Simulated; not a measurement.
Crystal: Sn2Pt.

```
CELL_PARAMETERS angstrom
0.00000 3.21250 3.21250
3.21250 0.00000 3.21250
3.21250 3.21250 0.00000
ATOMIC_POSITIONS crystal
Pt 0.00000 0.00000 0.00000
Sn 0.75000 0.75000 0.75000
Sn 0.25000 0.25000 0.25000
```

Base run:

- Program: an electronic-structure code
- Functional: PBEsol
- Potentials or basis: all-electron LAPW, scalar-relativistic
- Cutoff: 245 eV
- Density cutoff: 981 eV
- Basis error allowed: 0.002 eV/atom
- k mesh: 7 × 7 × 7
- Occupations: fermi-dirac, width 0.05 eV
- Spin: no spin polarisation

Its results: pressure 1.7 GPa.

**Question.** The run is repeated on the same cell with these changes: functional from PBEsol to LDA. What comes out?

**Answer.** Pressure -0.9 GPa.

LDA binds more tightly than PBEsol, so the same cell stands under less pressure.

Not every run made on this cell is shown here.

Wall time of the runs with 3 atoms in the input: LDA band structure, 15 s on 2 threads of Arm Neoverse V1; PBEsol band structure, 17 s on 2 threads of Arm Neoverse V2. This isn't a like-for-like benchmark. The hosts were shared with other jobs. The program was a development build.
